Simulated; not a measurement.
The system is Ta2CN.

```xyz
4
Lattice="3.1468 0.0000 0.0000 0.0000 3.1468 0.0000 0.0000 0.0000 4.4577" Properties=species:S:1:pos:R:3 pbc="T T T"
Ta    1.5734    1.5734    2.2288
Ta    0.0000    0.0000    0.0000
N     1.5734    1.5734    0.0000
C     0.0000    0.0000    2.2288
```

The cell comes from a database or a generator and needn't be the stable form of this composition.

Program: an electronic-structure code. Alike in all runs: task band structure; potentials or basis all-electron LAPW, scalar-relativistic; no spin polarisation; cell as given; k mesh 8 × 8 × 6; smearing fermi-dirac 0.05 eV; basis error allowed 0.002 eV/atom.

Q: Order these runs on this cell by their pressure, lowest first.
A. level PBEsol; cutoff (eV) 323
B. level r2SCAN; cutoff (eV) 323
C. level LDA; cutoff (eV) 322

A: C (-16.3 GPa), A (-10.2 GPa), B (-5.5 GPa).

Wall time of the runs with 4 atoms in the input: PBEsol band structure, 35 s; LDA band structure, 37 s; r2SCAN band structure, 45 s. They ran on 2 threads of AMD EPYC 7R43 (Zen 3). This isn't a like-for-like benchmark. The hosts were shared, and the program was a development build.
